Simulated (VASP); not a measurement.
# AlP (F-43m) in VASP: a series of runs, part 2 of 2

VASP 6.6.1. Earlier steps stand in the parts before.

## 4. G0W0 quasiparticle levels, PBE

POSCAR reads:

```
AlP
1.0
    0.0000000000      2.7255000000      2.7255000000
    2.7255000000      0.0000000000      2.7255000000
    2.7255000000      2.7255000000      0.0000000000
P Al
1 1
Direct
    0.7500000000      0.7500000000      0.7500000000
    0.0000000000      0.0000000000      0.0000000000
```

INCAR.step1 reads:

```
ALGO = Normal
EDIFF = 1E-8
ENCUT = 450
GGA = PE
ISMEAR = 0
LASPH = True
LCHARG = False
LREAL = False
LWAVE = True
NELM = 100
PREC = Accurate
SIGMA = 0.01
```

INCAR.step2 reads:

```
ALGO = Exact
EDIFF = 1E-8
ENCUT = 450
GGA = PE
ISMEAR = 0
ISTART = 1
LASPH = True
LCHARG = False
LOPTICS = True
LREAL = False
LWAVE = True
NBANDS = 165
NELM = 1
PREC = Accurate
SIGMA = 0.01
```

INCAR.step3 reads:

```
ALGO = EVGW0
EDIFF = 1E-8
ENCUT = 450
ENCUTGW = 150
GGA = PE
ISMEAR = 0
ISTART = 1
LASPH = True
LCHARG = False
LREAL = False
LWAVE = False
NBANDS = 165
NBANDSGW = 12
NELMGW = 1
NOMEGA = 48
PREC = Accurate
PRECFOCK = Fast
SIGMA = 0.01
```

KPOINTS reads:

```
k-points
0
Gamma
  3 3 3
```

Potentials or basis: VASP PAW PBE potentials, release 64 (P_GW, Al_GW).

The run is started by

```sh
> cat potpaw_PBE.64/P_GW/POTCAR potpaw_PBE.64/Al_GW/POTCAR > POTCAR
> cp INCAR.step1 INCAR
> mpirun -np 1 vasp_std > vasp.out
> cp INCAR.step2 INCAR
> mpirun -np 1 vasp_std > vasp.out
> cp INCAR.step3 INCAR
> mpirun -np 1 vasp_std > vasp.out
```

OUTCAR:

```text
EDIFF = 1E-8
   ENCUT = 450
   ENCUTGW = 150
   GGA = PE
   ISMEAR = 0
   ISTART = 1
   LASPH = True
   LREAL = False
   NELMGW = 1
   PREC = Accurate
   PRECFOCK = Fast

 Found      4 irreducible k-points:

 Following reciprocal coordinates:
            Coordinates               Weight
  0.000000  0.000000  0.000000      1.000000
  0.333333  0.000000  0.000000      8.000000
  0.333333  0.333333  0.000000      6.000000
 -0.333333  0.333333  0.000000     12.000000
   k-points           NKPTS =      4   k-points in BZ     NKDIM =     27   number of bands    NBANDS=    165
   number of dos      NEDOS =    301   number of ions     NIONS =      2
   total plane-waves  NPLWV =  21952
   dimension x,y,z NGX =    28 NGY =   28 NGZ =   28
   dimension x,y,z NGXF=    56 NGYF=   56 NGZF=   56
   ions per type =               1   1
   NGX,Y,Z   is equivalent  to a cutoff of  12.08, 12.08, 12.08 a.u.
   NGXF,Y,Z  is equivalent  to a cutoff of  24.15, 24.15, 24.15 a.u.
 SYSTEM =  unknown system
[... 54 lines left out ...]
   NKREDLFX            =     1    NKREDLFY  =   1   NKREDLFZ  =   1
 non-spin polarized calculation
 Gauss-broadening in eV      SIGMA  =   0.01
  energy-cutoff  :      450.00
  volume of cell :       40.49
 maximum number of plane-waves:       893
 NGX is ok and might be reduce to    28
  NGX = 16; NGY = 16; NGZ = 16
   NGX = 13   NGY = 13   NGZ = 13
 maximum number of plane-waves:       172

 QP shifts <psi_nk| G(iteration)W_0 |psi_nk>: iteration 1
 for sc-GW calculations column KS-energies equals QP-energies in previous step
 and V_xc(KS)=  KS-energies - (<T + V_ion + V_H > + <T+V_H+V_ion>^1  + <V_x>^1)

 k-point   1 :       0.0000    0.0000    0.0000
  band No.  KS-energies  QP-energies   sigma(KS)   V_xc(KS)     V^pw_x(r,r')   Z            occupation Imag(sigma)

      1      -7.5325      -8.2423     -12.0112     -11.0661     -18.3884       0.7511       2.0000       1.3917
      2       4.0186       3.2965     -12.9287     -11.9873     -14.4720       0.7671       2.0000       0.0733
      3       4.0186       3.2965     -12.9287     -11.9873     -14.4720       0.7671       2.0000       0.0733
      4       4.0186       3.2965     -12.9287     -11.9873     -14.4720       0.7671       2.0000       0.0733
      5       7.3455       7.5817      -9.8209     -10.1275      -5.2000       0.7704       0.0000      -0.0919
      6       8.5126       8.7904      -9.2816      -9.6479      -4.7204       0.7585       0.0000      -0.0946
      7       8.5126       8.7904      -9.2816      -9.6479      -4.7204       0.7585       0.0000      -0.0946
      8       8.5126       8.7904      -9.2816      -9.6479      -4.7204       0.7585       0.0000      -0.0946
      9      12.7747      13.1277      -9.4737      -9.9378      -4.1382       0.7608       0.0000      -0.1674
     10      12.7747      13.1277      -9.4737      -9.9378      -4.1382       0.7608       0.0000      -0.1674
     11      14.2953      14.2084      -7.8328      -7.7231      -2.1975       0.7915       0.0000      -0.4050
     12      16.2347      16.1709      -8.0702      -7.9861      -2.0547       0.7587       0.0000      -0.5919
[... 36 lines left out ...]
      1      -5.3117      -5.8994     -12.9220     -12.0561     -18.5217       0.6787       2.0000       0.8439
      2      -0.9402      -1.7381     -11.5191     -10.4171     -14.5550       0.7241       2.0000       0.2026
      3       0.4339      -0.3855     -11.2638     -10.1583     -13.5865       0.7413       2.0000       0.1253
      4       2.5228       1.7450     -12.3077     -11.2765     -14.1946       0.7543       2.0000       0.0792
      5       6.7839       6.8880      -8.6490      -8.7830      -4.3897       0.7765       0.0000      -0.0823
      6      10.4000      10.5959      -9.7917     -10.0455      -4.9274       0.7718       0.0000      -0.1375
      7      11.5511      11.8076      -9.4851      -9.8324      -4.1493       0.7386       0.0000      -0.2019
      8      11.8214      12.1244     -10.2486     -10.6622      -5.0235       0.7329       0.0000      -0.1728
      9      12.9114      13.1683      -9.4642      -9.8046      -4.0419       0.7545       0.0000      -0.2315
     10      12.9183      13.0650      -9.1324      -9.3301      -3.2712       0.7423       0.0000      -0.3134
     11      19.2473      19.2573      -8.7184      -8.7317      -2.4092       0.7546       0.0000      -0.7142
     12      19.7016      19.6594      -8.7682      -8.7127      -2.3057       0.7592       0.0000      -0.8246
```

OUTCAR.step1:

```text
EDIFF = 1E-8
   ENCUT = 450
   GGA = PE
   ISMEAR = 0
   LASPH = True
[... 151 lines left out ...]
 -----------------------------------------------------------------------------------
      4.08825      4.08825      4.08825         0.000000      0.000000     -0.000000
      0.00000      0.00000      0.00000        -0.000000     -0.000000      0.000000
 -----------------------------------------------------------------------------------
    total drift:                                0.000000      0.000000      0.000000

  FREE ENERGIE OF THE ION-ELECTRON SYSTEM (eV)
  ---------------------------------------------------
  free  energy   TOTEN  =        -9.9912697340 eV

  energy  without entropy=       -9.9912697340  energy(sigma->0) =       -9.99126973
```

OUTCAR.step2:

```text
EDIFF = 1E-8
   ENCUT = 450
   GGA = PE
   ISMEAR = 0
[... 518 lines left out ...]
  --------------------------------------------------------------------------------------------------------------
     0.00000    16.48132    16.48132    16.48132    -0.00000    -0.00000     0.00000
     1.78139    20.13951    20.13951    20.13951    -0.00000    -0.00000     0.00000
     3.56279    32.50966    32.50966    32.50966    -0.00000    -0.00000     0.00000
     5.34418     0.67951     0.67951     0.67951     0.00000     0.00000    -0.00000
     7.12558    -6.77302    -6.77302    -6.77302     0.00000     0.00000     0.00000
     8.90697    -2.48962    -2.48962    -2.48962    -0.00000     0.00000    -0.00000
[... 92 lines left out ...]
   174.57663     0.98807     0.98807     0.98807     0.00000     0.00000    -0.00000
   176.35802     0.98832     0.98832     0.98832     0.00000     0.00000    -0.00000
```

Wall time 39 s (1 thread of Intel Xeon Platinum 8488C (Sapphire Rapids), shared host); peak memory 0.25 GiB.

The run converged, but some of its settings lie outside the range that counts as converged, so its numbers aren't taken as properties of the crystal.

What came out:

```
Band gap on the k mesh, mean-field level : 2.15 eV, indirect (least direct gap 3.33 eV)
Quasiparticle gap                        : 2.94 eV
Least direct quasiparticle gap           : 4.29 eV
```

Caveat: the k mesh is coarse (spacing up to 0.67 Å⁻¹), so the values aren't converged; bands, screening cutoff and mesh are small and nothing is extrapolated, so the quasiparticle values aren't converged; an odd mesh through Γ misses points on the zone boundary, where band edges often lie.
